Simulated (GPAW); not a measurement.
# HfC (P6_3/mmc) in GPAW: further runs, part 2 of 2

GPAW 26.7.0. The steps go on from the part before.

## 4. Relaxation of cell and atoms, PBEsol+D4

The input, run.py:

```python
from ase import Atoms
from ase.calculators.mixing import SumCalculator
from ase.filters import FrechetCellFilter
from ase.io import write
from ase.optimize import BFGS
from dftd4.ase import DFTD4
from gpaw import GPAW, PW, setup_paths

setup_paths.insert(0, '.')

atoms = Atoms(['Hf', 'Hf', 'C', 'C'],
              cell=[[3.3428660531, 0.0, 0.0],
                    [-1.6714330265, 2.8950069234, 0.0],
                    [0.0, 0.0, 5.202714]],
              scaled_positions=[[0.3333333333, 0.6666666667, 0.25],
                                [0.6666666667, 0.3333333333, 0.75],
                                [0.0, 0.0, 0.5],
                                [0.0, 0.0, 0.0]],
              pbc=True)

calc = GPAW(mode=PW(800),
            xc='PBEsol',
            kpts={'size': (6, 6, 4), 'gamma': True},
            occupations={'name': 'fermi-dirac', 'width': 0.05},
            nbands=31,
            convergence={'density': 1e-05, 'forces': 0.0001},
            maxiter=150,
            txt='gpaw.txt')
atoms.calc = SumCalculator([calc, DFTD4(method='pbesol')])
opt = BFGS(FrechetCellFilter(atoms), trajectory='relax.traj', logfile='-')
done = opt.run(fmax=0.02, steps=60)
calc.write('gs.gpw')
write('result.traj', atoms)
print('Converged:', done)
print('Cell:', atoms.cell.cellpar().round(4))
print('Volume:', round(atoms.get_volume(), 4))
print(atoms.get_scaled_positions().round(5))
```

Potentials or basis: PAW data sets generated in the run's folder for this functional, pw.

The run is started by

```sh
gpaw-setup -f PBEsol C Hf
OMP_NUM_THREADS=1 python run.py
```

gpaw.txt:

```text
__  _  _
 | _ |_)|_||  |
 |__||  | ||/\| - 26.7.0

Input parameters:
  mode=PW(ecut=800.0),
  convergence={'density': 1e-05, 'forces': 0.0001},
  kpts=MonkhorstPack(size=(6, 6, 4), gamma=True),
  maxiter=150,
  nbands=31,
  occupations=Occupations(name='fermi-dirac', width=0.05),
  xc=XC(name='PBEsol')

Diagonalizing LCAO Hamiltonian
Converting LCAO to pw mode

            Hf

       C Hf

       C

Atoms  # Å, Bohr magnetons
|   | symbol |         x |        y |        z |    initial magnetic moments |
|---|--------|-----------|----------|----------|-----------------------------|
| 0 |     Hf | -0.000000 | 1.930005 | 1.300679 | ( 0.0000,  0.0000,  0.0000) |
| 1 |     Hf |  1.671433 | 0.965002 | 3.902036 | ( 0.0000,  0.0000,  0.0000) |
| 2 |      C |  0.000000 | 0.000000 | 2.601357 | ( 0.0000,  0.0000,  0.0000) |
| 3 |      C |  0.000000 | 0.000000 | 0.000000 | ( 0.0000,  0.0000,  0.0000) |

[... 890 lines left out ...]

Converged in 8 steps
Energy contributions relative to reference atoms: (reference = -821570.674565)

Energy contributions:
  Kinetic:          44.814319
  Coulomb:         -44.089758
  Zero:             -0.798263
  External:          0.000000
  Xc:              -38.590851
  Entropy:          -0.007412
  Spinorbit:         0.000000
  ----------------------------
  Free energy:     -38.671965
  Extrapolated:    -38.668259
[... 449 lines left out ...]
SCF iterations
|iter     | |      energy | eigst |  dens |force |
|---------|-|-------------|-------|-------|------|
|iter:   1| |  -38.673112 | -2.70 |       |      |
|iter:   2| |  -38.673107 | -5.40 | -3.02 |      |
|iter:   3| |  -38.673040c| -5.57 | -3.04 |      |
|iter:   4| |  -38.673039c| -6.95 | -3.71 |      |
|iter:   5| |  -38.673040c| -8.16c| -4.35 |      |
|iter:   6| |  -38.673039c| -8.17c| -4.87 |      |
|iter:   7| |  -38.673039c| -8.65c| -5.28c|      |
|iter:   8| |  -38.673039c| -9.28c| -5.63c|-3.72 |
|iter:   9| |  -38.673039c|-10.01c| -6.35c|-4.68c|

Converged in 9 steps
Energy contributions relative to reference atoms: (reference = -821570.674565)

Energy contributions:
  Kinetic:          43.701765
  Coulomb:         -43.167314
  Zero:             -0.797382
  External:          0.000000
  Xc:              -38.406657
  Entropy:          -0.006904
  Spinorbit:         0.000000
  ----------------------------
  Free energy:     -38.676492
  Extrapolated:    -38.673039
[... 274 lines left out ...]
Forces  # eV/Ang
|        x |        y |        z |
|----------|----------|----------|
|  0.00000 | -0.00000 |  0.00001 |  # Hf   0
| -0.00000 |  0.00000 | -0.00001 |  # Hf   1
| -0.00000 | -0.00000 |  0.00000 |  # C    2
|  0.00000 |  0.00000 |  0.00000 |  # C    3

# Writing to gs.gpw (mode='')
```

stdout:

```text
Step          Energy          fmax
BFGS:    0      -39.213147        0.773162
BFGS:    1      -39.230066        0.636612
BFGS:    2      -39.261771        0.189751
BFGS:    3      -39.262353        0.162698
BFGS:    4      -39.264901        0.062520
BFGS:    5      -39.265419        0.030889
BFGS:    6      -39.265468        0.005306
Converged: True
Cell: [  3.2854   3.2854   5.2096  90.      90.     120.    ]
Volume: 48.6969
[[0.33333 0.66667 0.25   ]
 [0.66667 0.33333 0.75   ]
 [0.      0.      0.5    ]
 [0.      0.      0.     ]]
```

Wall time 7.9 min (1 thread of Arm Neoverse V1, shared host); peak memory 0.4 GiB.

What came out:

```
Free energy                            : -39.2689 eV
Relaxed volume                         : 12.17 Å³/atom
Relaxed cell                           : a = 3.285 Å, b = 3.285 Å, c = 5.210 Å, α = 90.00°, β = 90.00°, γ = 120.00°
Space group after relaxing (to 0.05 Å) : P6_3/mmc (No. 194)
Energy gained by relaxing              : 13.1 meV/atom
Ionic steps                            : 7
Pressure after relaxing                : -0.1 GPa
Band gap on the k mesh                 : none (metal or under the smearing width)
Dispersion energy per atom             : -0.148 eV
```

Step by step:
| step | energy change (eV) | largest force (eV/Å) | pressure (GPa) | volume (Å³) |
| --- | --- | --- | --- | --- |
| 1 | 0.0000 | 0.0000 | -8.16 | 50.35 |
| 2 | -0.0169 | 0.0000 | -6.60 | 50.01 |
| 3 | -0.0486 | 0.0000 | 0.67 | 48.55 |
| 4 | -0.0492 | 0.0000 | 0.40 | 48.60 |
| 5 | -0.0518 | 0.0001 | -0.45 | 48.77 |
| 6 | -0.0523 | 0.0000 | -0.32 | 48.75 |
| 7 | -0.0523 | 0.0000 | -0.06 | 48.70 |

Final structure:
```
Hf C
1.0
     3.28536    0.00000    0.00000
    -1.64268    2.84521    0.00000
     0.00000    0.00000    5.20960
Hf C
2 2
Direct
  0.33333 0.66667 0.25000
  0.66667 0.33333 0.75000
  0.00000 0.00000 0.50000
  0.00000 0.00000 0.00000
```

Caveat: the k mesh is coarse (spacing up to 0.36 Å⁻¹), so the values aren't converged; the real-space grid changes only in steps as the cell moves; pairwise dispersion overbinds metals, which lowers pressure and volume. The run has no spin-orbit coupling, so splittings on Hf are missing.

## 5. The runs side by side

| level | gap on the mesh (eV) | pressure (GPa) | relaxed volume (Å³/atom) |
| --- | --- | --- | --- |
| PBEsol+D3(BJ) | none | -0.1 | 12.04 |
| PBEsol+D3(BJ)+ATM | none | 0.0 | 12.07 |
| PBEsol+D4 | none | -0.1 | 12.17 |

Alike in all rows: task relaxation of cell and atoms; potentials or basis PAW data sets generated in the run's folder for this functional, pw; no spin polarisation; cell relaxed; k mesh 6 × 6 × 4; cutoff (eV) 800; smearing fermi-dirac 0.05 eV; the mesh is coarse, so values aren't converged.

Caveats: all runs use coarse meshes; the real-space grid changes only in steps as the cell moves; pairwise dispersion overbinds metals, which lowers pressure and volume.

Absolute energies hang on the potentials; compare differences alone.
